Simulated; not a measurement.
## Sensitivity of the gradients in In2O3 with Pb replacing In to the input

Cell: a supercell of In2O3 (corundum type, R-3c) built from an entry of the Crystallography Open Database (COD), with all atoms left at the host's positions.

```cif
data_In15PbO24
_symmetry_space_group_name_H-M 'R3:H'
_symmetry_Int_Tables_number 146
_cell_length_a 10.9740
_cell_length_b 10.9740
_cell_length_c 14.5100
_cell_angle_alpha 90.000
_cell_angle_beta 90.000
_cell_angle_gamma 120.000
loop_
_atom_site_label
_atom_site_type_symbol
_atom_site_symmetry_multiplicity
_atom_site_Wyckoff_symbol
_atom_site_fract_x
_atom_site_fract_y
_atom_site_fract_z
Pb Pb 3 a 0.0000 0.0000 0.3573
In2 In 9 b 0.1667 0.8333 0.6906
In5 In 3 a 0.0000 0.0000 0.1427
In6 In 9 b 0.1667 0.8333 0.4760
In9 In 3 a 0.0000 0.0000 0.6427
In10 In 9 b 0.8333 0.1667 0.3094
In13 In 3 a 0.0000 0.0000 0.8573
In14 In 9 b 0.8333 0.1667 0.5240
O17 O 9 b 0.8157 0.9823 0.5833
O18 O 9 b 0.3157 0.4823 0.5833
O19 O 9 b 0.1490 0.1490 0.2500
O20 O 9 b 0.3157 0.9823 0.5833
O29 O 9 b 0.1843 0.0177 0.4167
O30 O 9 b 0.6843 0.5177 0.4167
O31 O 9 b 0.8510 0.8510 0.7500
O32 O 9 b 0.6843 0.0177 0.4167
```

One atom of each set is listed; the run and its k-mesh use a cell of 40 atoms with edges of 7.97, 7.97, 7.97 Å.

Reference run. Method: Kohn–Sham DFT, PBE, plane waves and PAW, scalar-relativistic, collinear spin, 420 eV cutoff, Γ-centred 3×3×3 k-points, Fermi–Dirac smearing 0.01 eV. Start moments as typed (μB): 1 on each Pb, none on the rest.

**Question.** The input is changed as follows: `scf.n_extra_bands`: not typed → 16; `basis.ecutwfc`: not typed → 800 eV. What happens to V_zz (10²¹ V/m²) and η?

**Answer.** 

```
site  V_zz reference  η reference  V_zz changed  η changed
  Pb           11.60         0.00         11.59       0.00
 In6            4.64         0.29          4.64       0.29
In10            4.97         0.17          4.98       0.17
In13            4.80         0.00          4.80       0.00
In14            5.05         0.34          5.05       0.34
 O17           -4.48         0.54         -4.48       0.54
 O18           -4.51         0.54         -4.51       0.54
 O19           -4.31         0.41         -4.31       0.41
 O20           -4.67         0.54         -4.67       0.54
 O29           -5.48         0.90         -5.49       0.90
 O30           -4.58         0.50         -4.58       0.50
 O32           -4.34         0.54         -4.34       0.54
```

No V_zz moves by more than 0.02. The table leaves out 4 of the 16 sites, with |V_zz| up to 5.32; their tensors move by 0.01 at most along any direction. The statements above cover all sites. SCF iterations: 15 and 16. New warnings: moment headroom below auto.

On the reference run: The defect repeats with the cell of 40 atoms, so it feels its images: sites between two images don't show the values beside a lone defect, and zeros or small values of η there can come from the images' arrangement. In and O carry a gradient in the pure host already, so the values there aren't the defect's effect alone. The defect cell has no gap above 0.1 eV on its mesh, so the values can hang on the smearing and the k-mesh. Spin–orbit coupling is left out, which by the program's warning shifts gradients at and beside heavy atoms such as Pb by some per cent, and by up to a factor of two. The cell keeps the host's lattice, where the PBE pressure is 11 GPa. The start moments die out, and the run ends without spin. The neighbours have not yet relaxed around the defect (largest force 0.87 eV/Å), so a real crystal will differ.

Time and hardware: of two timed runs behind this (inputs of 40 atoms), the shorter took 2.3 min of wall time and the longer 6.8 min, on 4 threads of Arm Neoverse V1. Launch command: `dft run input.yaml --threads 4 --pin off --max-ram 8192MiB --backend cpu --events-out ev --progress --plain --runs-dir out`. The machines were shared with other jobs. The program was a development build.
